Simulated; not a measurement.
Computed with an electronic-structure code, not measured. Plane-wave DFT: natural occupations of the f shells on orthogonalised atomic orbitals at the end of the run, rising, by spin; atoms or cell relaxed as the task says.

```
cell
1.0
     4.4372   -4.4372    0.0000
    -4.4372   -4.4372    0.0000
     0.0000    0.0000  -10.1387
Eu Ge Rh
4 12 4
Direct
  0.0000 0.0000 0.9976
  0.5000 0.0000 0.4976
  0.5000 0.5000 0.9976
  0.0000 0.5000 0.4976
  0.2500 0.2500 0.2555
  0.7500 0.2500 0.7555
  0.7500 0.7500 0.2555
  0.2500 0.7500 0.7555
  0.7500 0.2500 0.2555
  0.2500 0.2500 0.7555
  0.2500 0.7500 0.2555
  0.7500 0.7500 0.7555
  0.0000 0.0000 0.4142
  0.5000 0.0000 0.9142
  0.5000 0.5000 0.4142
  0.0000 0.5000 0.9142
  0.0000 0.0000 0.6514
  0.5000 0.0000 0.1514
  0.5000 0.5000 0.6514
  0.0000 0.5000 0.1514
```

Starting moments (μB): Eu number 1 7.37, Eu number 2 7.37, Eu number 3 7.37, Eu number 4 7.37; others 0.

cell charge: 0 e
spin: collinear
scf start: atoms
lower state search: off
functional: PBE
wave cutoff: 420 eV
k mesh: 4, 4, 2
k shift: 0.5, 0.5, 0.5 mesh steps
gaussian smearing: 0.05 eV
task: single point

How are the f shells occupied at the end?



| shell atom | shell element | shell spin | shell occupation 1 (e) | shell occupation 2 (e) | shell occupation 3 (e) | shell occupation 4 (e) | shell occupation 5 (e) | shell occupation 6 (e) | shell occupation 7 (e) |
| --- | --- | --- | --- | --- | --- | --- | --- | --- | --- |
| 1 | Eu | up | 0.93 | 0.96 | 0.96 | 0.96 | 0.96 | 0.99 | 0.99 |
| 1 | Eu | down | 0 | 0 | 0.01 | 0.01 | 0.01 | 0.01 | 0.01 |
| 2 | Eu | up | 0.93 | 0.96 | 0.96 | 0.96 | 0.96 | 0.99 | 0.99 |
| 2 | Eu | down | 0 | 0 | 0.01 | 0.01 | 0.01 | 0.01 | 0.01 |
| 3 | Eu | up | 0.93 | 0.96 | 0.96 | 0.96 | 0.96 | 0.99 | 0.99 |
| 3 | Eu | down | 0 | 0 | 0.01 | 0.01 | 0.01 | 0.01 | 0.01 |
| 4 | Eu | up | 0.93 | 0.96 | 0.96 | 0.96 | 0.96 | 0.99 | 0.99 |
| 4 | Eu | down | 0 | 0 | 0.01 | 0.01 | 0.01 | 0.01 | 0.01 |

Caveats: 4f shell without a U, which puts 4f levels too near the Fermi level; occupations loosely converged; open f or d shells may hold a state above the lowest.

Wall-clock times: PBE single point (20 atoms), 26 s; PBE cell relaxation (5 atoms), 80 s. They ran on 8 threads of Intel Xeon Platinum 8259CL (Skylake/Cascade Lake). Launch command: `dft run input.yaml --threads 8 --pin off --max-ram 14336MiB --backend cpu --events-out ev --progress --plain --runs-dir out`. The times give a sense of scale, and aren't a controlled comparison. The hosts were shared, so the times are rough. The program was a development build.
